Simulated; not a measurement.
InAgS2: computed DOS

```
CELL_PARAMETERS angstrom
1.87995 1.08539 6.45476
-1.87995 1.08539 6.45476
0.00000 -2.17077 6.45476
ATOMIC_POSITIONS crystal
In 0.00000 0.00000 0.00000
Ag 0.50000 0.50000 0.50000
S 0.73500 0.73500 0.73500
S 0.26500 0.26500 0.26500
```

The geometry is COD entry 7209342, unchecked; take it as a test cell.

No spin–orbit coupling, which matters for the heavy atoms here.

These are results of an electronic-structure code, DFT, PBE, all-electron LAPW, scalar-relativistic, not measurements.

The runs use a Γ-centred 8×8×8 k mesh, Fermi–Dirac smearing of 0.02 eV, basis error target 1 meV/atom, no spin polarisation.

States per eV and cell, averaged over 0.6 eV, from -12.9 to 6.1 eV, with energies (bin centres) from the valence-band top; empty bins are left out. The partial columns, the largest 4 alone, are projections on Löwdin-orthogonalised atomic shells (those that the program's projection atoms carry: the occupied ones and, for some elements, an empty d or f shell; other empty shells have no column), summed over atoms of an element. Weights on diffuse s and p shells depend on that basis and aren't pure angular character.

```tsv
E (eV)	total	S 3p	Ag 4d	In 5p	S 3s
-12.7	1.42	0.02	0.01	0.32	0.90
-12.1	1.32	0.01	0.01	0.26	0.88
-11.5	2.73	0.03	0.03	0.21	1.93
-6.7	0.57	0.31	0.02	0.00	0.02
-6.1	1.44	0.78	0.06	0.00	0.09
-5.5	1.15	0.63	0.09	0.01	0.11
-4.9	2.15	1.30	0.27	0.39	0.07
-4.3	2.25	1.25	0.55	0.27	0.03
-3.7	4.64	1.73	2.42	0.27	0.04
-3.1	8.12	1.35	6.38	0.10	0.07
-2.5	6.10	1.45	4.19	0.18	0.08
-1.9	3.25	1.68	1.16	0.20	0.06
-1.3	2.93	2.03	0.58	0.13	0.04
-0.7	3.20	2.37	0.60	0.08	0.03
-0.1	0.86	0.63	0.18	0.01	0.00
0.5	0.01	0.00	0.00	0.00	0.00
1.1	0.30	0.06	0.01	0.01	0.01
1.7	0.65	0.14	0.01	0.04	0.04
2.3	1.20	0.29	0.01	0.10	0.07
2.9	1.20	0.35	0.02	0.10	0.07
3.5	2.77	0.60	0.02	0.43	0.18
4.1	0.61	0.12	0.00	0.11	0.04
4.7	1.27	0.17	0.00	0.43	0.07
5.3	2.05	0.23	0.01	0.68	0.10
5.9	3.08	0.25	0.01	0.84	0.07
```

Task: Which of the resolved shells contributes most in the top eV of the valence band?

Result: S 3p, with 74 % of all states there; Ag 4d follows with 19 %.

Task: Where is the centre of the filled Ag 4d states between -14 eV and the top of the filled states?

Result: -2.93 eV from the valence-band top.

The run behind this (4 atoms in its input) needed 74 s (wall time) on one thread (processor not recorded). The program was a development build.
